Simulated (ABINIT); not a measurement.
Set up this calculation in ABINIT 10.8.3 (patched build), as the native input.

```yaml
Task: band structure
Functional: AM05
Potentials_or_basis: JTH PAW PBE v2.0
Cutoff: 844 eV
k_mesh: 11 × 11 × 11
Occupations: fermi-dirac, width 0.05 eV
Spin: collinear spin, ferromagnetic start
Starting_moments: "[3.0, 0.0] μB"
Fine-grid_cutoff: 1442.2 eV
```

The system is FeO (Wuestite).

```
CELL_PARAMETERS angstrom
0.00000 2.15540 2.15540
2.15540 0.00000 2.15540
2.15540 2.15540 0.00000
ATOMIC_POSITIONS crystal
Fe 0.00000 0.00000 0.00000
O 0.50000 0.50000 0.50000
```

One way to write it, as run:

run.abi

```
# Datasets: ground state, then fixed potential
ndtset 2

# Pseudopotentials
pp_dirpath "./"
pseudos "Fe.GGA_PBE-JTH.xml, O.GGA_PBE-JTH.xml"

# Structure
acell 3*1.0 Angstrom
rprim
     0.0000000000     2.1554000000     2.1554000000
     2.1554000000     0.0000000000     2.1554000000
     2.1554000000     2.1554000000     0.0000000000
ntypat 2
znucl 26 8
natom 2
typat 1 2
xred
     0.0000000000     0.0000000000     0.0000000000
     0.5000000000     0.5000000000     0.5000000000

# Plane-wave basis
ecut 31.0
pawecutdg 53.0
pawxcdev 0

# Exchange and correlation
ixc -120135

# Bands and occupations
occopt 3
tsmear 0.05 eV

# Spin
nsppol 2
spinat
     0.0000000000     0.0000000000     3.0000000000
     0.0000000000     0.0000000000     0.0000000000

# SCF cycle
nstep 100

# Output
iomode 3
prtwf 0
prteig 0
prtebands 0
enunit 1
prtden1 1
prtvha1 1
prtvclmb1 1
prtpot1 1

# Dataset 1
kptopt1 1
ngkpt1 11 11 11
nshiftk1 1
shiftk1 0.0 0.0 0.0
nband1 16
tolvrs1 1.0e-9

# Dataset 2: bands along G-X-W-K-G-L-U-W-L-K
iscf2 -2
getden2 1
nband2 22
nbdbuf2 4
tolwfr2 1.0e-11
kptopt2 -9
ndivsm2 5
prteig2 1
prtvol2 -3
kptbounds2
     0.0000000000     0.0000000000     0.0000000000
     0.5000000000     0.0000000000     0.5000000000
     0.5000000000     0.2500000000     0.7500000000
     0.3750000000     0.3750000000     0.7500000000
     0.0000000000     0.0000000000     0.0000000000
     0.5000000000     0.5000000000     0.5000000000
     0.6250000000     0.2500000000     0.6250000000
     0.5000000000     0.2500000000     0.7500000000
     0.5000000000     0.5000000000     0.5000000000
     0.3750000000     0.3750000000     0.7500000000
```

Potentials or basis: JTH PAW PBE v2.0.

Run with:

```console
$ abinit run.abi > log 2>&1
```

Results of the run:

The pressure is -9.1 GPa, the band gap on the k mesh is none (metal or under the smearing width) and the net moment is -4.00 μB per cell. The site moments are Fe -3.58; O -0.29 μB and the valence electrons inside the program's atomic spheres are Fe 14.14; O 4.47.

Caveat: the PAW data sets were made with another functional, which shifts forces and pressure a little; a cell with one magnetic atom can't hold antiferromagnetic order, which such compounds often take; semilocal functionals often make such compounds metallic where correlation or magnetic order opens a gap, which also shifts bond lengths.

It took 3.2 min on 1 thread of Arm Neoverse V2 (shared host), peak memory 0.19 GiB.
